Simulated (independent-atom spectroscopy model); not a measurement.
# KInTe₂: electron backscattering and penetration

Material: KInTe₂, density 5.027 g/cm³ (from a cell in the Crystallography Open Database). Simulated by single-scattering Monte Carlo in a thick homogeneous target (6000 tracks per energy, so values carry statistical noise): Dirac partial-wave elastic cross sections of free atoms and continuous slowing down by the Joy-Luo formula, without straggling or secondary electrons. Tracks are followed down to 3 % of the beam energy or 100 eV, whichever is larger.

Beam tilt 70° from the normal.

```
beam (keV)  backscatter coefficient  mean exit energy / beam energy  depth holding 99 % of tracks (nm)  median deposition depth (nm)  radius holding 90 % of exits (nm)
        10                     0.63                            0.83                                550                           140                                320
        25                     0.66                            0.85                               2400                           640                               1400
        50                     0.66                            0.85                               7800                          2000                               4100
```

Run: 2.0 s of CPU time on 1 thread of Intel(R) Xeon(R) Processor @ 2.60GHz (shared host), peak memory 0.87 GiB.
